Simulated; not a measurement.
A plane-wave DFT run (scalar-relativistic PAW potentials unless the input names others): input and command.

```yaml
crystal:
  lattice:
    - [3.7097352756, -3.7097352756, 0.0]
    - [3.7097352756, 3.7097352756, 0.0]
    - [-3.7097352756, 0.0, 4.5711281958]
  atoms:
    - { symbol: Hx, position: [0.4494727607, 0.4261280922, 0.8989455214] }
    - { symbol: H, position: [0.208945536, 0.708945536, 0.417891072] }
    - { symbol: H, position: [0.958945536, 0.958945536, 0.917891072] }
    - { symbol: H, position: [0.708945536, 0.208945536, 0.417891072] }
    - { symbol: H, position: [0.041054464, 0.041054464, 0.082108928] }
    - { symbol: H, position: [0.791054464, 0.291054464, 0.582108928] }
    - { symbol: H, position: [0.541054464, 0.541054464, 0.082108928] }
    - { symbol: H, position: [0.291054464, 0.791054464, 0.582108928] }
basis:
  ecutwfc: 420
kpoints:
  mp_grid: { grid: [6, 6, 6] }
hamiltonian:
  xc: pbe
scf:
  occupations: { method: gaussian, width: 0.05 }
  max_iter: 100
output:
  forces: true
  eigenvalues: true
  stress: true
```

```bash
dft run input.yaml --threads 1 --pin off --max-ram 2560MiB --backend cpu --events-out ev --progress --plain --runs-dir out
```

Problem. What will the program do with this input?

Solution. The program refuses it, because of an unknown element (crystal.atoms[0].symbol: "H" → "Hx"). With the sound run's settings it is accepted.

Abridged log:
```
Error: YAML parse error: error: line 7 column 17: `Hx` is not an element symbol (H … Og, case-exact)
 --> <input>:7:17
  |
5 |     - [-3.7097352756, 0.0, 4.5711281958]
6 |   atoms:
7 |     - { symbol: Hx, position: [0.4494727607, 0.4261280922, 0.8989455214] }
  |                 ^ `Hx` is not an element symbol (H … Og, case-exact)
8 |     - { symbol: H, position: [0.208945536, 0.708945536, 0.417891072] }
9 |     - { symbol: H, position: [0.958945536, 0.958945536, 0.917891072] }
  |
```